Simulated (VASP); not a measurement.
TaP, 4 atoms in the cell. The structure is tetragonal, space group I4_1md (No. 109). Conventional cell: a = 3.325 Å, b = 3.325 Å, c = 11.401 Å, α = 90.00°, β = 90.00°, γ = 90.00°. Ta (site symmetry 2mm) is surrounded by 6 P at 2.53 to 2.54 Å. P (site symmetry 2mm) is surrounded by 6 Ta at 2.53 to 2.54 Å. The cell is a database's computed one.

```yaml
Program: VASP 6.6.1
Task: relaxation of cell and atoms
Functional: PBE
Potentials_or_basis: VASP PAW PBE potentials, release 64 (Ta, P)
Cutoff: 300 eV
k_mesh: 8 × 8 × 8
Occupations: methfessel-paxton, width 0.1 eV
Spin: no spin polarisation
Further_INCAR_settings: ALGO = Normal; EDIFF = 1e-06; IBRION = 2; EDIFFG = -0.01; NSW = 90; ISIF = 3
```

Potentials or basis: VASP PAW PBE potentials, release 64 (Ta, P).

Launch:

```sh
$ cat potpaw_PBE.64/Ta/POTCAR potpaw_PBE.64/P/POTCAR > POTCAR
$ mpirun -np 2 vasp_std > vasp.out
```

Hardware: 2 MPI ranks on AMD EPYC 9R45 96-Core Processor (Zen 5), on a shared host.

Q: Estimate the wall time of this run.

A: It took 55 s on 2 MPI ranks on AMD EPYC 9R45 96-Core Processor (Zen 5), on a shared host, peak memory 0.18 GiB a rank. Counts: scf iterations 31, k points 59, ion steps 5.
